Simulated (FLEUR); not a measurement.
Crystal: SiC (Moissanite 3C).

```
Si C
1.0
     0.00000    2.17900    2.17900
     2.17900    0.00000    2.17900
     2.17900    2.17900    0.00000
Si C
1 1
Direct
  0.00000 0.00000 0.00000
  0.75000 0.75000 0.75000
```

Base run:

| Item | Value |
| --- | --- |
| Program | FLEUR MaX-R8.1 (later development tree) |
| Functional | SCAN |
| Potentials or basis | all-electron |
| Basis | FLAPW |
| Kmax | 5.54 1/bohr |
| k mesh | 10 × 10 × 10 |
| Occupations | fermi-dirac, width 0.05 eV |
| Spin | no spin polarisation |

Its results: band gap on the k mesh 1.70 eV, indirect (least direct gap 5.04 eV).

**Question.** The run is repeated on the same cell with these changes: functional from SCAN to LDA. What comes out?

**Answer.** Band gap on the k mesh 1.32 eV, indirect (least direct gap 4.51 eV).

SCAN gives the wider gap, since meta-GGAs in the generalised Kohn-Sham scheme recover part of the derivative discontinuity.

Caveats: the meta-GGA is that of a development version, with a GGA for the radial functions and cores and without core tails (some runs).

Not every run made on this cell is shown here.

Wall time of the runs with 2 atoms in the input: LDA band structure, 76 s; SCAN band structure, 1.7 min. They ran on one thread of Arm Neoverse V1. Launch command: `inpgen -f crystal.txt -profile fastHighL; fleur_MPI; fleur_MPI (bands)`. The times give a sense of scale, and aren't a controlled comparison. The hosts were shared with other jobs.
